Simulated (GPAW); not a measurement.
# FeClO (Pmmn) in GPAW: single point with LDA

Aim: the single point of FeClO with LDA.

All numbers are computed with GPAW 26.7.0; they aren't measurements. Logs are shortened: lines on timing, memory, paths and dates and some standing lists are left out, and cuts for length are marked. The log counts tension as positive stress, the text compression.

**1. Starting point**

Symmetry: Pmmn, No. 59, orthorhombic system. The conventional cell has a = 3.300 Å, b = 3.750 Å, c = 7.650 Å, α = 90.00°, β = 90.00°, γ = 90.00°. Around Fe (site symmetry mm2) lie 4 O at 1.88 to 2.15 Å. Cl (site symmetry mm2) is surrounded by 2 Fe at 2.29 Å. Around O (site symmetry mm2) lie 4 Fe at 1.88 to 2.15 Å.

**2. Single point, LDA, collinear spin, ferromagnetic start**

run.py

```python
from ase import Atoms
from ase.dft.bandgap import bandgap
from ase.io import write
from ase.units import GPa
from gpaw import GPAW, PW

atoms = Atoms(['Fe', 'Fe', 'Cl', 'Cl', 'O', 'O'],
              cell=[[3.3, 0.0, 0.0],
                    [0.0, 3.75, 0.0],
                    [0.0, 0.0, 7.65]],
              scaled_positions=[[0.5, 0.0, 0.903],
                                [0.0, 0.5, 0.097],
                                [0.0, 0.0, 0.695],
                                [0.5, 0.5, 0.305],
                                [0.0, 0.0, 0.083],
                                [0.5, 0.5, 0.917]],
              pbc=True)
atoms.set_initial_magnetic_moments([4.0, 4.0, 0.0, 0.0, 0.0, 0.0])

calc = GPAW(mode=PW(600),
            xc='LDA',
            kpts={'size': (6, 5, 3), 'gamma': True},
            occupations={'name': 'fermi-dirac', 'width': 0.05},
            nbands=40,
            maxiter=120,
            txt='gpaw.txt')
atoms.calc = calc
energy = atoms.get_potential_energy()
forces = atoms.get_forces()
stress = atoms.get_stress()
calc.write('gs.gpw')
write('result.traj', atoms)
print(f'Energy: {energy:.6f} eV')
print('Forces (eV/A):')
print(forces.round(4))
print('Stress (GPa):', (stress / GPa).round(3))
print('Moments:', calc.get_magnetic_moments().round(3))
print('Fermi level:', round(calc.get_fermi_level(), 4), 'eV')
print(f'Gap: {bandgap(calc)[0]:.4f} eV, direct: {bandgap(calc, direct=True)[0]:.4f} eV')
```

Potentials or basis: the program's PAW data sets (release 1.2.1) made for this functional, pw.

Launch:

```sh
> OMP_NUM_THREADS=1 python run.py
```

gpaw.txt:

```text
__  _  _
 | _ |_)|_||  |
 |__||  | ||/\| - 26.7.0

Input parameters:
  mode=PW(ecut=600.0),
  kpts=MonkhorstPack(size=(6, 5, 3), gamma=True),
  maxiter=120,
  nbands=40,
  occupations=Occupations(name='fermi-dirac', width=0.05),
  xc=XC(name='LDA')

Diagonalizing LCAO Hamiltonian
Converting LCAO to pw mode
   .-------.
  /|       |
 * |  O    |
 | | Fe    |
 | |       |
 Cl|       |
 | |       |
 | |  Cl   |
 | |       |
 |Fe-------.
 O/       /
 *-------*

Atoms  # Å, Bohr magnetons
|   | symbol |        x |        y |        z |    initial magnetic moments |
|---|--------|----------|----------|----------|-----------------------------|
| 0 |     Fe | 1.650000 | 0.000000 | 6.907950 | ( 0.0000,  0.0000,  4.0000) |
| 1 |     Fe | 0.000000 | 1.875000 | 0.742050 | ( 0.0000,  0.0000,  4.0000) |
| 2 |     Cl | 0.000000 | 0.000000 | 5.316750 | ( 0.0000,  0.0000,  0.0000) |
| 3 |     Cl | 1.650000 | 1.875000 | 2.333250 | ( 0.0000,  0.0000,  0.0000) |
| 4 |      O | 0.000000 | 0.000000 | 0.634950 | ( 0.0000,  0.0000,  0.0000) |
| 5 |      O | 1.650000 | 1.875000 | 7.015050 | ( 0.0000,  0.0000,  0.0000) |

Unit cell  # Å
| periodic |        x |        y |        z |  lengths |    angles |
|----------|----------|----------|----------|----------|-----------|
|      yes | 3.300000 | 0.000000 | 0.000000 | 3.300000 | 90.000000 |
|      yes | 0.000000 | 3.750000 | 0.000000 | 3.750000 | 90.000000 |
|      yes | 0.000000 | 0.000000 | 7.650000 | 7.650000 | 90.000000 |

Number of symmetries: 4
Symmetry operations  # r_c * U_cc + t_c -> r_c
|   | kind |            matrix            |
|---|------|------------------------------|
| 0 |  E   |  1, 0, 0,  0, 1, 0,  0, 0, 1 |
| 1 |  σ   |  1, 0, 0,  0,-1, 0,  0, 0, 1 |
| 2 |  σ   | -1, 0, 0,  0, 1, 0,  0, 0, 1 |
| 3 |  C2  | -1, 0, 0,  0,-1, 0,  0, 0, 1 |

BZ-sampling:
  Number of BZ points: 90
  Number of IBZ points: 24

  Monkhorst-Pack size: [6, 5, 3]
  Monkhorst-Pack shift: [0.08333333333333333, 0.0, 0.0]

K-points  # in reciprocal-cell coordinates
|     |                                coordinates |     weight |
|-----|--------------------------------------------|------------|
|   0 | (  0.00000000,   0.00000000,   0.00000000) | 0.01111111 |
|   1 | (  0.00000000,   0.00000000,   0.33333333) | 0.02222222 |
|   2 | (  0.00000000,   0.20000000,   0.00000000) | 0.02222222 |
|   3 | (  0.00000000,   0.20000000,   0.33333333) | 0.04444444 |
|   4 | (  0.00000000,   0.40000000,   0.00000000) | 0.02222222 |
|   5 | (  0.00000000,   0.40000000,   0.33333333) | 0.04444444 |
|   6 | (  0.16666667,   0.00000000,   0.00000000) | 0.02222222 |
|   7 | (  0.16666667,   0.00000000,   0.33333333) | 0.04444444 |
|   8 | (  0.16666667,   0.20000000,   0.00000000) | 0.04444444 |
|   9 | (  0.16666667,   0.20000000,   0.33333333) | 0.08888889 |
| ... |                                            |            |
|  23 | (  0.50000000,   0.40000000,   0.33333333) | 0.04444444 |

Plane wave coefficients: 3183
Cutoff: 600.0 eV

Spin-components: 2 (collinear spins)
Bands:           40
Projectors:      32
Spin-degeneracy: 1
Datatype:        complex128

Parallelization:
  kpt:    1
  domain: 1
  band:   1

Density:
  Valence electrons: 42.0
  Components: 2
  Grid points: [20 24 45]
  Charge: 0.0  # |e|

Potential:
  Grid points: [20 24 45]

species:
  Fe:
    name:    Iron
    Z:       26.0
    valence: 8
    core:    18
    charge:  0.0  # [|e|]
    compensation charges:
      type: gauss
      rc: 0.33  # [Å]
      lmax: 2
    cutoffs:
      filter: 2.06  # [Å]
      core: 2.67  # [Å]
    projectors
    | kind |    occ | energy [eV] | rcut [Å] |
    |------|--------|-------------|----------|
    |   4s |  2.000 |      -5.481 |    1.164 |
    |   4p |  0.000 |      -1.431 |    1.058 |
    |   3d |  6.000 |      -7.753 |    1.058 |
    |    s |        |      21.730 |    1.164 |
    |    p |        |      25.780 |    1.058 |
    |    d |        |      19.459 |    1.058 |

    Using partial waves for Fe as LCAO basis

  Cl:
    name:    Chlorine
    Z:       17.0
    valence: 7
    core:    10
    charge:  0.0  # [|e|]
    compensation charges:
      type: gauss
      rc: 0.25  # [Å]
      lmax: 2
    cutoffs:
      filter: 1.40  # [Å]
      core: 1.49  # [Å]
    projectors
    | kind |    occ | energy [eV] | rcut [Å] |
    |------|--------|-------------|----------|
    |   3s |  2.000 |     -20.688 |    0.794 |
    |   3p |  5.000 |      -8.701 |    0.794 |
    |    s |        |       6.523 |    0.794 |
    |    p |        |      18.511 |    0.794 |
    |    d |        |       0.000 |    0.794 |

    Using partial waves for Cl as LCAO basis

  O:
    name:    Oxygen
    Z:       8.0
    valence: 6
    core:    2
    charge:  0.0  # [|e|]
    compensation charges:
      type: gauss
      rc: 0.21  # [Å]
      lmax: 2
    cutoffs:
      filter: 1.17  # [Å]
      core: 0.83  # [Å]
    projectors
    | kind |    occ | energy [eV] | rcut [Å] |
    |------|--------|-------------|----------|
    |   2s |  2.000 |     -23.752 |    0.688 |
    |   2p |  4.000 |      -9.195 |    0.598 |
    |    s |        |       3.459 |    0.688 |
    |    p |        |      18.016 |    0.598 |
    |    d |        |       0.000 |    0.619 |

    Using partial waves for O as LCAO basis

Reference energy: -98209.954144  # eV

eigensolver:
  PPCG
  Converge bands: occupied
  niter=2

density mixing:
  MSR1-Mixer
  Pratt-step length: 0.05
  Maximum mixing coefficient: 0.75
  Old densities: 10
  SVD Regularization: 0.005
  Good broyden scale: 1.0
  Trust region scale: 1.0
  Backstep threshold: 4.0
  History deletion threshold: 6.0
  Fourier metric: weight=20.0, sigma=0.015

occupation numbers:
  Fermi-Dirac:
    width: 0.0500  # eV

poisson solver:
  ecut: 4800.0  # eV

xc functional:
  name: None

convergence criteria:
- Maximum [total energy] change in last 3 cyles: 0.0005 eV / valence electron
- Maximum integral of absolute [dens]ity change: 0.0001 electrons / valence electron
- Maximum integral of absolute [eigenst]ate change: 4e-08 eV^2 / valence electron
maximum number of iterations: 120

SCF iterations
|iter     | |      energy | eigst |  dens |  magmom |
|---------|-|-------------|-------|-------|---------|
|iter:   1| |  -43.788281 | +0.32 |       |  +8.0037|
|iter:   2| |  -42.954886 | -1.17 | -0.89 |  +8.0232|
|iter:   3| |  -41.585976 | -1.24 | -0.95 |  +8.0090|
|iter:   4| |  -41.497831 | -2.14 | -1.14 |  +7.8446|
|iter:   5| |  -42.740258 | -1.79 | -1.31 |  +7.5565|
|iter:   6| |  -42.233672 | -1.60 | -0.91 |  +7.4244|
|iter:   7| |  -41.591877 | -1.98 | -1.08 |  +6.9599|
|iter:   8| |  -41.584593 | -2.76 | -1.74 |  +6.7767|
|iter:   9| |  -41.582524c| -3.63 | -2.20 |  +6.7811|
|iter:  10| |  -41.582288c| -3.78 | -2.34 |  +6.7668|
|iter:  11| |  -41.582756c| -4.33 | -2.57 |  +6.7341|
|iter:  12| |  -41.582878c| -4.90 | -2.75 |  +6.7259|
|iter:  13| |  -41.582863c| -5.90 | -3.26 |  +6.7295|
|iter:  14| |  -41.582899c| -6.66 | -3.69 |  +6.7256|
|iter:  15| |  -41.582883c| -6.63 | -3.80 |  +6.7251|
|iter:  16| |  -41.582903c| -6.79 | -3.93 |  +6.7235|
|iter:  17| |  -41.582897c| -7.09 | -3.84 |  +6.7230|
|iter:  18| |  -41.582886c| -7.58c| -4.24c|  +6.7238|

Converged in 18 steps
Energy contributions relative to reference atoms: (reference = -98209.954144)

Energy contributions:
  Kinetic:          34.104430
  Coulomb:         -33.085690
  Zero:              0.519170
  External:          0.000000
  Xc:              -43.096899
  Entropy:          -0.047793
  Spinorbit:         0.000000
  ----------------------------
  Free energy:     -41.606782
  Extrapolated:    -41.582886

dipole moment: (-29.756782, -33.814554, 0.000053)  # |e|*Ang

Total magnetic moment: (0.000000, 0.000000, 6.723795)

Local magnetic moments
|        x |        y |        z |
|----------|----------|----------|
| 0.000000 | 0.000000 | 2.872517 |  # Fe   0
| 0.000000 | 0.000000 | 2.871475 |  # Fe   1
| 0.000000 | 0.000000 | 0.080879 |  # Cl   2
| 0.000000 | 0.000000 | 0.080825 |  # Cl   3
| 0.000000 | 0.000000 | 0.149172 |  # O    4
| 0.000000 | 0.000000 | 0.149248 |  # O    5

Fermi level: 3.654
Eigenvalues  # (at kpt = [0.000, 0.000, 0.000])
| band index |      eig [eV] | occ [0-1] |      eig [eV] | occ [0-1] |
|------------|---------------|-----------|---------------|-----------|
|          0 |       -15.916 |     1.000 |       -15.518 |     1.000 |
|        ... |               |           |               |           |
|         14 |         0.550 |     1.000 |         1.892 |     1.000 |
|         15 |         0.949 |     1.000 |         1.954 |     1.000 |
|         16 |         0.975 |     1.000 |         2.746 |     1.000 |
|         17 |         1.022 |     1.000 |         3.216 |     1.000 |
|         18 |         1.454 |     1.000 |         3.623 |     0.652 |
|         19 |         1.545 |     1.000 |         3.784 |     0.069 |
[... 8 lines left out ...]
|         28 |        10.216 |     0.000 |        11.777 |     0.000 |
|         29 |        10.352 |     0.000 |        11.925 |     0.000 |
|        ... |               |           |               |           |
|         39 |        14.646 |     0.000 |        16.260 |     0.000 |

No gap
No difference between direct/indirect transitions

Forces  # eV/Ang
|       x |       y |        z |
|---------|---------|----------|
| 0.00000 | 0.00000 | -0.03701 |  # Fe   0
| 0.00000 | 0.00000 |  0.03773 |  # Fe   1
| 0.00000 | 0.00000 | -0.23479 |  # Cl   2
| 0.00000 | 0.00000 |  0.23302 |  # Cl   3
| 0.00000 | 0.00000 | -1.02768 |  # O    4
| 0.00000 | 0.00000 |  1.02816 |  # O    5

Stress tensor  # eV/Ang^3
|        x |        y |        z |
|----------|----------|----------|
| 0.055630 | 0.000000 | 0.000000 |
| 0.000000 | 0.044675 | 0.000000 |
| 0.000000 | 0.000000 | 0.023986 |

# Writing to gs.gpw (mode='')
```

It took 2.8 min on 1 thread of Arm Neoverse V2, shared host; peak memory 0.29 GiB.

Results:

```yaml
Free_energy: -41.6068 eV
Pressure: -6.6 GPa
Largest_force: 1.028 eV/Å
Band_gap_on_the_k_mesh: none (metal or under the smearing width)
Net_moment: 6.72 μB per cell
Site_moments: Fe +2.87; Cl +0.08; O +0.15 μB
```

Forces in eV/Å, atoms in the order of the input:
```
Fe   0.000  0.000 -0.037
Fe   0.000  0.000  0.038
Cl   0.000  0.000 -0.235
Cl   0.000  0.000  0.233
O    0.000  0.000 -1.028
O    0.000  0.000  1.028
```

Levels at points of the mesh, in eV from the Fermi level:
Spin up:
```
           k point  band 21  band 22  band 23  band 24  band 25  band 26  band 27  band 28
(0.00, 0.00, 0.00)    -1.33    -1.25    -1.13    -1.00    -0.08     0.13     4.78     6.55
(0.50, 0.00, 0.00)    -1.29    -1.29    -1.16    -1.16    -0.35    -0.35     6.53     6.53
```
Spin down:
| k point | band 15 | band 16 | band 17 | band 18 | band 19 | band 20 | band 21 | band 22 |
| --- | --- | --- | --- | --- | --- | --- | --- | --- |
| (0.00, 0.00, 0.00) | -1.76 | -1.70 | -0.91 | -0.44 | -0.03 | 0.13 | 0.25 | 0.49 |
| (0.50, 0.00, 0.00) | -2.09 | -2.09 | -0.55 | -0.55 | 0.15 | 0.15 | 0.41 | 0.41 |

Caveat: the cutoff is short for stress and forces, so pressures can be off by a GPa or more; semilocal functionals often make such compounds metallic where correlation or magnetic order opens a gap, which also shifts bond lengths; only a ferromagnetic start was run, and an antiferromagnetic order may lie lower in energy.
